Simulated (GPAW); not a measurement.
# Ni (Fm-3m) in GPAW: relaxation of cell and atoms with PBEsol+D4

Aim: the relaxation of cell and atoms of Ni with PBEsol+D4.

Program: GPAW 26.7.0. These are calculated values, not measurements. Logs are shortened: lines on timing, memory, paths and dates and some standing lists are left out, and cuts for length are marked. The log counts tension as positive stress, the text compression.

### 1 The structure

It takes space group Fm-3m (No. 225, cubic). The conventional cell has a = 3.475 Å, b = 3.475 Å, c = 3.475 Å, α = 90.00°, β = 90.00°, γ = 90.00°. Around Ni (site symmetry m-3m) lie 12 Ni at 2.46 Å.

### 2 Relaxation of cell and atoms, PBEsol+D4, collinear spin, ferromagnetic start

Input file run.py:

```python
from ase import Atoms
from ase.calculators.mixing import SumCalculator
from ase.filters import FrechetCellFilter
from ase.io import write
from ase.optimize import BFGS
from dftd4.ase import DFTD4
from gpaw import GPAW, PW, setup_paths

setup_paths.insert(0, '.')

atoms = Atoms(['Ni'],
              cell=[[0.0, 1.737572933, 1.737572933],
                    [1.737572933, 0.0, 1.737572933],
                    [1.737572933, 1.737572933, 0.0]],
              scaled_positions=[[0.0, 0.0, 0.0]],
              pbc=True)
atoms.set_initial_magnetic_moments([1.0])

calc = GPAW(mode=PW(600),
            xc='PBEsol',
            kpts={'size': (13, 13, 13), 'gamma': True},
            occupations={'name': 'fermi-dirac', 'width': 0.05},
            nbands=17,
            convergence={'density': 1e-05, 'forces': 0.0001},
            maxiter=150,
            txt='gpaw.txt')
atoms.calc = SumCalculator([calc, DFTD4(method='pbesol')])
opt = BFGS(FrechetCellFilter(atoms), trajectory='relax.traj', logfile='-')
done = opt.run(fmax=0.02, steps=60)
calc.write('gs.gpw')
write('result.traj', atoms)
print('Converged:', done)
print('Cell:', atoms.cell.cellpar().round(4))
print('Volume:', round(atoms.get_volume(), 4))
print(atoms.get_scaled_positions().round(5))
```

Potentials or basis: PAW data sets generated in the run's folder for this functional, pw.

Run with:

```
> gpaw-setup -f PBEsol Ni
> OMP_NUM_THREADS=1 python run.py
```

gpaw.txt:

```text
__  _  _
 | _ |_)|_||  |
 |__||  | ||/\| - 26.7.0

Input parameters:
  mode=PW(ecut=600.0),
  convergence={'density': 1e-05, 'forces': 0.0001},
  kpts=MonkhorstPack(size=(13, 13, 13), gamma=True),
  maxiter=150,
  nbands=17,
  occupations=Occupations(name='fermi-dirac', width=0.05),
  xc=XC(name='PBEsol')

Diagonalizing LCAO Hamiltonian
Converting LCAO to pw mode

       Ni

Atoms  # Å, Bohr magnetons
|   | symbol |        x |        y |        z |    initial magnetic moments |
|---|--------|----------|----------|----------|-----------------------------|
| 0 |     Ni | 0.000000 | 0.000000 | 0.000000 | ( 0.0000,  0.0000,  1.0000) |

Unit cell  # Å
| periodic |        x |        y |        z |  lengths |    angles |
|----------|----------|----------|----------|----------|-----------|
|      yes | 0.000000 | 1.737573 | 1.737573 | 2.457299 | 60.000000 |
|      yes | 1.737573 | 0.000000 | 1.737573 | 2.457299 | 60.000000 |
|      yes | 1.737573 | 1.737573 | 0.000000 | 2.457299 | 60.000000 |

Number of symmetries: 48
Symmetry operations  # r_c * U_cc + t_c -> r_c
|    | kind |            matrix            |
|----|------|------------------------------|
|  0 |  σ   |  1, 0, 0,  1, 0,-1,  1,-1, 0 |
|  1 |  C2  |  1, 0, 0,  1,-1, 0,  1, 0,-1 |
|  2 |  E   |  1, 0, 0,  0, 1, 0,  0, 0, 1 |
|  3 |  σ   |  1, 0, 0,  0, 0, 1,  0, 1, 0 |
|  4 |  C4  |  1, 0,-1,  1, 0, 0,  1,-1, 0 |
|  5 |  S6  |  1, 0,-1,  1,-1, 0,  1, 0, 0 |
|  6 |  σ   |  1, 0,-1,  0, 1,-1,  0, 0,-1 |
|  7 |  C3  |  1, 0,-1,  0, 0,-1,  0, 1,-1 |
|  8 |  S6  |  1,-1, 0,  1, 0, 0,  1, 0,-1 |
|  9 |  C4  |  1,-1, 0,  1, 0,-1,  1, 0, 0 |
| 10 |  C3  |  1,-1, 0,  0,-1, 1,  0,-1, 0 |
| 11 |  σ   |  1,-1, 0,  0,-1, 0,  0,-1, 1 |
| 12 |  σ   |  0, 1, 0,  1, 0, 0,  0, 0, 1 |
| 13 |  C4  |  0, 1, 0,  0, 1,-1, -1, 1, 0 |
| 14 |  C3  |  0, 1, 0,  0, 0, 1,  1, 0, 0 |
| 15 |  S6  |  0, 1, 0, -1, 1, 0,  0, 1,-1 |
| 16 |  C2  |  0, 1,-1,  1, 0,-1,  0, 0,-1 |
| 17 |  σ   |  0, 1,-1,  0, 1, 0, -1, 1, 0 |
| 18 |  S4  |  0, 1,-1,  0, 0,-1,  1, 0,-1 |
| 19 |  C4  |  0, 1,-1, -1, 1, 0,  0, 1, 0 |
| 20 |  C3  |  0, 0, 1,  1, 0, 0,  0, 1, 0 |
| 21 |  σ   |  0, 0, 1,  0, 1, 0,  1, 0, 0 |
[... 136 lines left out ...]
SCF iterations
|iter     | |      energy | eigst |  dens |force |  magmom |
|---------|-|-------------|-------|-------|------|---------|
|iter:   1| |   -7.817900 | -0.01 |       |      |  +1.0008|
|iter:   2| |   -7.829434 | -2.97 | -1.49 |      |  +0.9844|
|iter:   3| |   -7.943653 | -2.56 | -1.51 |      |  +0.7370|
|iter:   4| |   -7.952641 | -2.94 | -1.91 |      |  +0.5908|
|iter:   5| |   -7.950301 | -3.87 | -2.07 |      |  +0.6355|
|iter:   6| |   -7.950312c| -6.79 | -3.36 |      |  +0.6340|
|iter:   7| |   -7.950325c| -7.04 | -3.62 |      |  +0.6324|
|iter:   8| |   -7.950326c| -7.83c| -4.40 |      |  +0.6323|
|iter:   9| |   -7.950328c| -8.13c| -4.67 |      |  +0.6323|
|iter:  10| |   -7.950328c| -8.41c| -5.00 |      |  +0.6323|
|iter:  11| |   -7.950328c| -8.08c| -5.25c|      |  +0.6323|
|iter:  12| |   -7.950328c| -9.97c| -6.42c|-25.05c|  +0.6323|

Converged in 12 steps
Energy contributions relative to reference atoms: (reference = -41332.588830)

Energy contributions:
  Kinetic:           5.501895
  Coulomb:          -3.568975
  Zero:              0.072188
  External:          0.000000
  Xc:               -9.949231
  Entropy:          -0.012409
  Spinorbit:         0.000000
  ----------------------------
  Free energy:      -7.956533
  Extrapolated:     -7.950328

dipole moment: (-7.149331, -7.149331, -7.149331)  # |e|*Ang

Total magnetic moment: (0.000000, 0.000000, 0.632268)
[... 28 lines left out ...]
No gap
No difference between direct/indirect transitions

Stress tensor  # eV/Ang^3
|         x |         y |         z |
|-----------|-----------|-----------|
| -0.003949 |  0.000000 | -0.000000 |
|  0.000000 | -0.003949 | -0.000000 |
| -0.000000 | -0.000000 | -0.003949 |

Forces  # eV/Ang
|       x |       y |        z |
|---------|---------|----------|
| 0.00000 | 0.00000 | -0.00000 |  # Ni   0

Interpolating wave functions to new cell

       Ni

Atoms  # Å, Bohr magnetons
|   | symbol |        x |         y |         z |    initial magnetic moments |
|---|--------|----------|-----------|-----------|-----------------------------|
| 0 |     Ni | 0.000000 | -0.000000 | -0.000000 | ( 0.0000,  0.0000,  0.6644) |

Unit cell  # Å
| periodic |         x |        y |        z |  lengths |    angles |
|----------|-----------|----------|----------|----------|-----------|
|      yes | -0.000000 | 1.732538 | 1.732538 | 2.450178 | 60.000000 |
|      yes |  1.732538 | 0.000000 | 1.732538 | 2.450178 | 60.000000 |
|      yes |  1.732538 | 1.732538 | 0.000000 | 2.450178 | 60.000000 |

Number of symmetries: 48
Symmetry operations  # r_c * U_cc + t_c -> r_c
|    | kind |            matrix            |
|----|------|------------------------------|
|  0 |  σ   |  1, 0, 0,  1, 0,-1,  1,-1, 0 |
|  1 |  C2  |  1, 0, 0,  1,-1, 0,  1, 0,-1 |
|  2 |  E   |  1, 0, 0,  0, 1, 0,  0, 0, 1 |
|  3 |  σ   |  1, 0, 0,  0, 0, 1,  0, 1, 0 |
|  4 |  C4  |  1, 0,-1,  1, 0, 0,  1,-1, 0 |
|  5 |  S6  |  1, 0,-1,  1,-1, 0,  1, 0, 0 |
|  6 |  σ   |  1, 0,-1,  0, 1,-1,  0, 0,-1 |
|  7 |  C3  |  1, 0,-1,  0, 0,-1,  0, 1,-1 |
|  8 |  S6  |  1,-1, 0,  1, 0, 0,  1, 0,-1 |
|  9 |  C4  |  1,-1, 0,  1, 0,-1,  1, 0, 0 |
| 10 |  C3  |  1,-1, 0,  0,-1, 1,  0,-1, 0 |
| 11 |  σ   |  1,-1, 0,  0,-1, 0,  0,-1, 1 |
| 12 |  σ   |  0, 1, 0,  1, 0, 0,  0, 0, 1 |
| 13 |  C4  |  0, 1, 0,  0, 1,-1, -1, 1, 0 |
| 14 |  C3  |  0, 1, 0,  0, 0, 1,  1, 0, 0 |
| 15 |  S6  |  0, 1, 0, -1, 1, 0,  0, 1,-1 |
| 16 |  C2  |  0, 1,-1,  1, 0,-1,  0, 0,-1 |
| 17 |  σ   |  0, 1,-1,  0, 1, 0, -1, 1, 0 |
| 18 |  S4  |  0, 1,-1,  0, 0,-1,  1, 0,-1 |
| 19 |  C4  |  0, 1,-1, -1, 1, 0,  0, 1, 0 |
| 20 |  C3  |  0, 0, 1,  1, 0, 0,  0, 1, 0 |
| 21 |  σ   |  0, 0, 1,  0, 1, 0,  1, 0, 0 |
[... 136 lines left out ...]
SCF iterations
|iter     | |      energy | eigst |  dens |force |  magmom |
|---------|-|-------------|-------|-------|------|---------|
|iter:   1| |   -7.950559 | -2.77 |       |      |  +0.6323|
|iter:   2| |   -7.950119 | -6.02 | -2.46 |      |  +0.6324|
|iter:   3| |   -7.949411c| -5.40 | -2.56 |      |  +0.6325|
|iter:   4| |   -7.949410c| -6.53 | -3.22 |      |  +0.6323|
|iter:   5| |   -7.949417c| -6.02 | -3.38 |      |  +0.6318|
|iter:   6| |   -7.949417c| -8.37c| -4.10 |      |  +0.6317|
|iter:   7| |   -7.949417c| -8.15c| -4.20 |      |  +0.6315|
|iter:   8| |   -7.949417c| -8.24c| -4.83 |      |  +0.6315|
|iter:   9| |   -7.949417c| -7.77c| -5.06c|      |  +0.6315|
|iter:  10| |   -7.949417c|-10.04c| -6.22c|-24.79c|  +0.6315|

Converged in 10 steps
Energy contributions relative to reference atoms: (reference = -41332.588830)

Energy contributions:
  Kinetic:           5.903145
  Coulomb:          -3.874802
  Zero:              0.070430
  External:          0.000000
  Xc:              -10.042063
  Entropy:          -0.012253
  Spinorbit:         0.000000
  ----------------------------
  Free energy:      -7.955543
  Extrapolated:     -7.949417

dipole moment: (-7.130595, -7.130595, -7.130595)  # |e|*Ang

Total magnetic moment: (0.000000, 0.000000, 0.631509)
[... 28 lines left out ...]
No gap
No difference between direct/indirect transitions

Stress tensor  # eV/Ang^3
|         x |         y |         z |
|-----------|-----------|-----------|
| -0.017156 | -0.000000 | -0.000000 |
| -0.000000 | -0.017156 | -0.000000 |
| -0.000000 | -0.000000 | -0.017156 |

Forces  # eV/Ang
|        x |       y |        z |
|----------|---------|----------|
| -0.00000 | 0.00000 | -0.00000 |  # Ni   0

Interpolating wave functions to new cell

       Ni

Atoms  # Å, Bohr magnetons
|   | symbol |        x |         y |        z |    initial magnetic moments |
|---|--------|----------|-----------|----------|-----------------------------|
| 0 |     Ni | 0.000000 | -0.000000 | 0.000000 | ( 0.0000,  0.0000,  0.6630) |

Unit cell  # Å
| periodic |        x |         y |        z |  lengths |    angles |
|----------|----------|-----------|----------|----------|-----------|
|      yes | 0.000000 |  1.730017 | 1.730017 | 2.446614 | 60.000000 |
|      yes | 1.730017 | -0.000000 | 1.730017 | 2.446614 | 60.000000 |
|      yes | 1.730017 |  1.730017 | 0.000000 | 2.446614 | 60.000000 |

Number of symmetries: 48
Symmetry operations  # r_c * U_cc + t_c -> r_c
|    | kind |            matrix            |
|----|------|------------------------------|
|  0 |  σ   |  1, 0, 0,  1, 0,-1,  1,-1, 0 |
|  1 |  C2  |  1, 0, 0,  1,-1, 0,  1, 0,-1 |
|  2 |  E   |  1, 0, 0,  0, 1, 0,  0, 0, 1 |
|  3 |  σ   |  1, 0, 0,  0, 0, 1,  0, 1, 0 |
|  4 |  C4  |  1, 0,-1,  1, 0, 0,  1,-1, 0 |
|  5 |  S6  |  1, 0,-1,  1,-1, 0,  1, 0, 0 |
|  6 |  σ   |  1, 0,-1,  0, 1,-1,  0, 0,-1 |
|  7 |  C3  |  1, 0,-1,  0, 0,-1,  0, 1,-1 |
|  8 |  S6  |  1,-1, 0,  1, 0, 0,  1, 0,-1 |
|  9 |  C4  |  1,-1, 0,  1, 0,-1,  1, 0, 0 |
| 10 |  C3  |  1,-1, 0,  0,-1, 1,  0,-1, 0 |
| 11 |  σ   |  1,-1, 0,  0,-1, 0,  0,-1, 1 |
| 12 |  σ   |  0, 1, 0,  1, 0, 0,  0, 0, 1 |
| 13 |  C4  |  0, 1, 0,  0, 1,-1, -1, 1, 0 |
| 14 |  C3  |  0, 1, 0,  0, 0, 1,  1, 0, 0 |
| 15 |  S6  |  0, 1, 0, -1, 1, 0,  0, 1,-1 |
| 16 |  C2  |  0, 1,-1,  1, 0,-1,  0, 0,-1 |
| 17 |  σ   |  0, 1,-1,  0, 1, 0, -1, 1, 0 |
| 18 |  S4  |  0, 1,-1,  0, 0,-1,  1, 0,-1 |
| 19 |  C4  |  0, 1,-1, -1, 1, 0,  0, 1, 0 |
| 20 |  C3  |  0, 0, 1,  1, 0, 0,  0, 1, 0 |
| 21 |  σ   |  0, 0, 1,  0, 1, 0,  1, 0, 0 |
[... 128 lines left out ...]
convergence criteria:
- Maximum integral of absolute [dens]ity change: 1e-05 electrons / valence electron
- Maximum change in the atomic [forces] across last 2 cycles: 0.0001 eV/Ang OR
Maximum error relative to the maximum force is below inf
- Maximum [total energy] change in last 3 cyles: 0.0005 eV / valence electron
- Maximum integral of absolute [eigenst]ate change: 4e-08 eV^2 / valence electron
maximum number of iterations: 150

SCF iterations
|iter     | |      energy | eigst |  dens |force |  magmom |
|---------|-|-------------|-------|-------|------|---------|
|iter:   1| |   -7.948798 | -3.37 |       |      |  +0.6315|
|iter:   2| |   -7.948687 | -6.63 | -2.77 |      |  +0.6316|
|iter:   3| |   -7.948502c| -6.01 | -2.86 |      |  +0.6316|
|iter:   4| |   -7.948502c| -7.12 | -3.52 |      |  +0.6315|
|iter:   5| |   -7.948503c| -6.62 | -3.68 |      |  +0.6313|
|iter:   6| |   -7.948503c| -7.69c| -4.40 |      |  +0.6312|
|iter:   7| |   -7.948503c| -8.74c| -4.51 |      |  +0.6311|
|iter:   8| |   -7.948503c| -8.83c| -5.13c|      |  +0.6311|
|iter:   9| |   -7.948503c| -8.38c| -5.36c|-25.92c|  +0.6311|

Converged in 9 steps
Energy contributions relative to reference atoms: (reference = -41332.588830)

Energy contributions:
  Kinetic:           6.109338
  Coulomb:          -4.032038
  Zero:              0.069532
  External:          0.000000
  Xc:              -10.089247
  Entropy:          -0.012175
  Spinorbit:         0.000000
  ----------------------------
  Free energy:      -7.954591
  Extrapolated:     -7.948503

dipole moment: (-7.121205, -7.121205, -7.121205)  # |e|*Ang

Total magnetic moment: (0.000000, 0.000000, 0.631124)
[... 28 lines left out ...]
No gap
No difference between direct/indirect transitions

Stress tensor  # eV/Ang^3
|         x |         y |         z |
|-----------|-----------|-----------|
| -0.023988 |  0.000000 | -0.000000 |
|  0.000000 | -0.023988 | -0.000000 |
| -0.000000 | -0.000000 | -0.023988 |

Forces  # eV/Ang
|       x |       y |        z |
|---------|---------|----------|
| 0.00000 | 0.00000 | -0.00000 |  # Ni   0

# Writing to gs.gpw (mode='')
```

Wall time 34 s (1 thread of AMD EPYC 9R45 (Zen 5), shared host); peak memory 0.18 GiB.

Results:

```yaml
Free_energy: -8.2285 eV
Relaxed_volume: 10.36 Å³/atom
Relaxed_cell: a = 2.447 Å, b = 2.447 Å, c = 2.447 Å, α = 60.00°, β = 60.00°, γ = 60.00°
Space_group_after_relaxing_to_0.05_Å: Fm-3m (No. 225)
Energy_gained_by_relaxing: 1.4 meV/atom
Ionic_steps: 3
Pressure_after_relaxing: 0.0 GPa
Band_gap_on_the_k_mesh: none (metal or under the smearing width)
Net_moment: 0.63 μB per cell
Site_moments: Ni +0.66 μB
Dispersion_energy_per_atom: -0.274 eV
```

The path:
| step | energy change (eV) | largest force (eV/Å) | pressure (GPa) | volume (Å³) |
| --- | --- | --- | --- | --- |
| 1 | 0.0000 | 0.0000 | -3.10 | 10.49 |
| 2 | -0.0012 | 0.0000 | -1.05 | 10.40 |
| 3 | -0.0014 | 0.0000 | 0.02 | 10.36 |

Final structure:
```yaml
crystal:
  lattice:
    - [0.00000, 1.73002, 1.73002]
    - [1.73002, 0.00000, 1.73002]
    - [1.73002, 1.73002, 0.00000]
  atoms:
    - { symbol: Ni, position: [0.00000, 0.00000, 0.00000] }
```

Caveat: each step starts from the last one's moments, so a moment once lost doesn't come back; the stock nickel data set gives pressures a few GPa off other programs; the real-space grid changes only in steps as the cell moves; pairwise dispersion overbinds metals, which lowers pressure and volume.
